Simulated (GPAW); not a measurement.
Wanted: an ASE script for a GPAW 26.7.0 run.

```
Task                : equation of state
Functional          : LDA
Potentials or basis : the program's PAW data sets (release 1.2.1) made for this functional
Cutoff              : 600 eV
Basis               : pw
k mesh              : 9 × 9 × 9
Occupations         : fermi-dirac, width 0.05 eV
Spin                : no spin polarisation
Maxiter             : 150
Eos scales          : [0.94, 0.96, 0.98, 1.0, 1.02, 1.04, 1.06]
```

The structure of Bi lies in POSCAR:

```
Bi
1.0
   -1.9814305318      1.9814305318      1.9814305318
    1.9814305318     -1.9814305318      1.9814305318
    1.9814305318      1.9814305318     -1.9814305318
Bi
1
Direct
    0.0000000000      0.0000000000      0.0000000000
```

This isn't the form of Bi at room conditions, which is rhombohedral.

One way to write it, as run:

run.py

```python
from ase.eos import EquationOfState
from ase.io import Trajectory, read
from ase.units import GPa
from gpaw import GPAW, PW

atoms = read('POSCAR')

traj = Trajectory('eos.traj', 'w')
volumes, energies = [], []
for x in [0.94, 0.96, 0.98, 1.0, 1.02, 1.04, 1.06]:
    a = atoms.copy()
    a.set_cell(atoms.cell * x**(1 / 3), scale_atoms=True)
    calc = GPAW(mode=PW(600),
                xc='LDA',
                kpts={'size': (9, 9, 9), 'gamma': True},
                occupations={'name': 'fermi-dirac', 'width': 0.05},
                nbands=15,
                convergence={'density': 1e-05, 'energy': 1e-05},
                maxiter=150,
                txt=f'eos-{x:.2f}.txt')
    a.calc = calc
    energies.append(a.get_potential_energy(force_consistent=True))
    volumes.append(a.get_volume())
    p = -a.get_stress()[:3].mean() / GPa
    calc.write(f'eos-{x:.2f}.gpw')
    traj.write(a)
    print(f'{x:.2f} {volumes[-1]:10.4f} A^3 {energies[-1]:14.6f} eV {p:9.3f} GPa', flush=True)

v0, e0, B = EquationOfState(volumes, energies, eos='birchmurnaghan').fit()
print(f'V0 = {v0:.4f} A^3, E0 = {e0:.6f} eV, B0 = {B / GPa:.2f} GPa')
```

Potentials or basis: the program's PAW data sets (release 1.2.1) made for this functional, pw.

Launch:

```console
$ OMP_NUM_THREADS=1 python run.py
```

It gave:

```
Equilibrium volume : 29.30 Å³/atom (rough: see the caveat)
Bulk modulus       : 64 GPa (rough)
```

Caveat: the minimum lies near or beyond the end of the volumes run.

Run time: 37 s on 1 thread of AMD EPYC 7R43 64-Core Processor (Zen 3), with other jobs on the host, peak memory 0.18 GiB.
